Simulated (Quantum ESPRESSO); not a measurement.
**CuO under changes of volume**

One of the cells (10.163 Å³/atom); the others are scaled copies at fixed shape and fractional positions:

```
Cu O
1.0
     2.34465   -1.71340    0.00000
     2.34465    1.71340    0.00000
    -0.86055    0.00000    5.05944
Cu O
2 2
Direct
  0.00320 0.49680 0.00000
  0.49680 0.00320 0.50000
  0.57140 0.40560 0.25370
  0.40560 0.57140 0.75370
```

- Program: Quantum ESPRESSO 7.5
- Functional: PBEsol
- Potentials or basis: GBRV 1.5 PBEsol
- Cutoff: 762 eV
- Density cutoff: 6095 eV
- k mesh: 7 × 7 × 4
- Occupations: fermi-dirac, width 0.05 eV
- Spin: no spin polarisation

```tsv
volume (Å³/atom)	energy over the lowest point (meV/atom)	pressure (GPa)	largest force (eV/Å)
9.553	?	?	?
9.756	5.49	5.8	0.866
9.959	0.21	1.6	0.798
10.163	0.00	-2.2	0.769
10.366	4.29	-5.6	0.761
10.569	12.58	-8.5	0.758
10.772	24.45	-11.0	0.761
```

Question: What does the run at 9.553 Å³/atom give?

Answer: Energy over the lowest point 16.41 meV/atom; pressure 10.6 GPa; largest force 0.938 eV/Å.

Worked out: A Birch-Murnaghan fit of order 3 (a polynomial in V^(-2/3)) to the other rows has its minimum at 10.07 Å³/atom with B0 = V·E''(V) = 185 GPa and B' = 4.7 at fixed shape and positions, which overstates the stiffness. It gives 16.43 meV/atom at 9.553 Å³/atom, against the run's 16.41, and -dE/dV = 11.1 GPa, against 10.6.

Energies are extrapolated to zero smearing.

Caveats: the run has no spin polarisation.

Time and hardware: 7 timed runs behind this (PBEsol single point; inputs of 4 atoms) took 51 to 70 s of wall time each (median 68 s), on one thread of Arm Neoverse V2. Launch command: `OMP_NUM_THREADS=1 pw.x -in pw.in > pw.out`. The hosts were shared with other jobs.
